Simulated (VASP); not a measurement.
The system is LaS.

```
La S
1.0
     0.00000    2.94160    2.94160
     2.94160    0.00000    2.94160
     2.94160    2.94160    0.00000
La S
1 1
Direct
  0.00000 0.00000 0.00000
  0.50000 0.50000 0.50000
```

The cell is a database's computed one.

| Quantity | Value |
| --- | --- |
| Program | VASP 6.6.1 |
| Task | relaxation of cell and atoms |
| Functional | PBEsol |
| Potentials or basis | VASP PAW PBE potentials, release 64 (La, S) |
| Cutoff | 580 eV |
| k mesh | 12 × 12 × 12 |
| Occupations | gaussian, width 0.1 eV |
| Spin | no spin polarisation |

At the start: pressure -3.3 GPa; volume 25.45 Å³/atom.

How do energy, volume and symmetry change on relaxing?

Over 3 steps the energy falls by 11.1 meV/atom and the volume is 24.44 Å³/atom (-4.0 %); space group Fm-3m (No. 225, to 0.05 Å).

The path:
```
step  energy change (eV)  largest force (eV/Å)  pressure (GPa)  volume (Å³)
   1              0.0000                0.0000           -3.35        50.91
   2             -0.0026                0.0000            3.63        47.09
   3             -0.0221                0.0000           -0.02        48.88
```

Final structure:
```cif
data_structure
_symmetry_space_group_name_H-M 'P 1'
_symmetry_Int_Tables_number 1
_cell_length_a 4.1041
_cell_length_b 4.1041
_cell_length_c 4.1041
_cell_angle_alpha 60.000
_cell_angle_beta 60.000
_cell_angle_gamma 60.000
_cell_volume 48.88
loop_
_atom_site_label
_atom_site_type_symbol
_atom_site_fract_x
_atom_site_fract_y
_atom_site_fract_z
_atom_site_occupancy
La1 La 0.00000 0.00000 0.00000 1
S1 S 0.50000 0.50000 0.50000 1
```

Caveat: the PAW data sets were made with another functional, which shifts forces and pressure a little.

Time and hardware: the PBEsol cell relaxation behind this (2 atoms in its input) took 4.5 min of wall time on one MPI rank of Intel Xeon 6975P-C (Granite Rapids). Command: `mpirun -np 1 vasp_std > vasp.out`. The host was shared, so the time is rough.
